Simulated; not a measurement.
What DFT gives for ZrRe₂

```
Zr Re
1.0
     5.25325    0.00000    0.00000
    -2.62663    4.54945    0.00000
     0.00000    0.00000    8.58035
Zr Re
4 8
Direct
  0.33330 0.66670 0.05800
  0.66660 0.33330 0.55800
  0.33330 0.66670 0.44200
  0.66670 0.33340 0.94200
  0.83300 0.66600 0.25000
  0.16700 0.83300 0.75000
  0.33400 0.16700 0.25000
  0.16700 0.33400 0.75000
  0.83300 0.16700 0.25000
  0.66600 0.83300 0.75000
  0.00000 0.00000 0.00000
  0.00000 0.00000 0.50000
```

Level: PBE, no spin polarisation; 420 eV; 8×8×4 Γ-centred mesh; fermi-dirac occupations (width 0.1 eV); the program, fixed geometry.

(1) Is there a gap?

(2) What is the formation energy?

(3) Is the cell too large or too small?

(4) Which element gives electrons and which takes them?

Origin: a database entry at a rescaled volume.

Results:

(1) It is a metal, with about 11 states/eV a cell as the mean within 0.25 eV of the Fermi level, mostly Re d (62 %) and Zr d (30 %).

(2) -0.34 eV an atom against the elements' usual phases (free molecules for gases, crystals otherwise, with no correction for O₂ or N₂), so it is bound against them; other compounds may still compete. Relaxing would lower it.

(3) The pressure is 7.8 GPa (compression positive), so with the atoms held at these fractions the cell would first expand; the forces are large, so a full relaxation may end otherwise. The principal stresses 7.1, 7.1, 9.2 GPa differ, so its shape would change too.

(4) Bader charges in e: Zr +1.50, Re -0.75. In the mean Zr gives up most and Re takes most.

Run time: the run behind this (12 atoms in its input) took 4.2 min (wall time) on one thread (processor not recorded). The program was a development build.
